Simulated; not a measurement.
## Convergence notes, G0W0 on InGaP2 (R3m)

InGaP2 (R3m) from a database of computed structures, relaxed with r2SCAN; one-shot G0W0 without spin-orbit coupling. (Simulation; spin polarisation is off.)

```
CELL_PARAMETERS angstrom
2.00742 1.15899 6.58486
-2.00742 1.15899 6.58486
0.00000 -2.31797 6.58486
ATOMIC_POSITIONS crystal
In 0.50058 0.50058 0.50058
Ga 0.00022 0.00022 0.00022
P 0.11932 0.11932 0.11932
P 0.62988 0.62988 0.62988
```

Gaps are read over the mesh points alone. G0W0 values are finite-basis, finite-mesh values.
```csv
start,potentials,frequency model,mesh,empty bands,screening cutoff (eV),Kohn-Sham gap (eV),G0W0 gap (eV),rough cost
r2SCAN,PAW,contour deformation,4×4×4,149,80,1.08,1.57,5 core-minutes
r2SCAN,PAW,contour deformation,4×4×4,345,140,1.08,1.56,18 core-minutes
HSE06,PAW,contour deformation,4×4×4,345,140,1.52,1.74,25 core-minutes
LDA,PAW,contour deformation,4×4×4,345,140,0.48,1.18,18 core-minutes
PBE,PAW,contour deformation,4×4×4,345,140,0.68,1.30,17 core-minutes
```

G0W0 moves the gap on the mesh from 1.08 eV (r2SCAN) to 1.56 eV (direct at Γ). Renormalisation factors Z lie between 0.75 and 0.79.

Raising bands and cutoff together moves the gap by -0.01 eV (80 to 140 eV); the last step is small, which bounds nothing strictly. Starting from HSE06 (1.52 eV against r2SCAN's 1.08 eV) gives 1.74 eV, +0.18 eV from G0W0@r2SCAN at the same screening cutoff. Starting from LDA (0.48 eV against r2SCAN's 1.08 eV) gives 1.18 eV, -0.38 eV from G0W0@r2SCAN at the same screening cutoff. Starting from PBE (0.68 eV against r2SCAN's 1.08 eV) gives 1.30 eV, -0.26 eV from G0W0@r2SCAN at the same screening cutoff. r2SCAN runs take a wave cutoff of 500 eV.

With a shallow d shell on the cation, G0W0 converges slowly in bands and cutoff, so these values are in doubt.

Hardware used for the timed runs behind this: 2 threads of Arm Neoverse V1. The hosts were shared, and the program was a development build.
